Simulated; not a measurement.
**BaCa₂MgSi₂O₈ — 135Ba nuclear quadrupole resonance**

Cell: a Materials Project structure (computed, not necessarily an observed phase), atoms as given.

Space group P-3m1 (No. 164); a = 5.4981, c = 6.8558 Å, γ = 120.00°.

| site | Wyckoff | site symmetry | x | y | z |
| --- | --- | --- | --- | --- | --- |
| Ba | 1a | -3m. | 0.0000 | 0.0000 | 0.0000 |
| Ca | 2d | 3m. | 0.3333 | 0.6667 | 0.6591 |
| Mg | 1b | -3m. | 0.0000 | 0.0000 | 0.5000 |
| Si | 2d | 3m. | 0.3333 | 0.6667 | 0.2239 |
| O7 | 6i | .m. | 0.1753 | 0.8247 | 0.3232 |
| O13 | 2d | 3m. | 0.3333 | 0.6667 | 0.9872 |

One atom of each set is listed.

The numbers come from a DFT calculation (r2SCAN, plane waves and PAW, scalar-relativistic, 500 eV cutoff, Γ-centred 5×5×4 k-points, Fermi–Dirac smearing 0.02 eV).

135Ba: I = 3/2, Q = 153.0 mb (year-2017 value). Static lattice, zero field.

Q: At which frequencies do the 135Ba NQR lines lie?

A: For I = 3/2 there is one line, ν = (|C_Q|/2)(1 + η²/3)^½.

```csv
site,atoms,V_zz (10²¹ V/m²),C_Q (MHz),η,line frequencies (MHz)
Ba,1,-15.02,-55.6,0.00,27.8
```

Q: And for 137Ba (I = 3/2, Q = 236.0 mb) on Ba?

A: C_Q scales with Q to -85.7 MHz, with lines at 42.8 MHz.

An axis of threefold or higher order runs through Ba, so V_zz lies along it and η is zero.

At this cell the principal stresses reach 5 GPa in size with r2SCAN, which can matter for small gradients. The largest force is 0.4 eV/Å, so the atoms aren't at the calculated equilibrium and relaxing them would move these values. Without spin–orbit coupling (the program notes it for Ba) the gradients can shift by some per cent, and by up to a factor of two, as the program warns.

Run time: the run behind this (14 atoms in its input) took 28 s (wall time) on one thread of Intel Xeon 6975P-C (Granite Rapids). The command was `dft run input.yaml --threads 1 --pin off --max-ram 2560MiB --backend cpu --events-out ev --progress --plain --runs-dir out`. The host was shared with other jobs. The program was a development build.
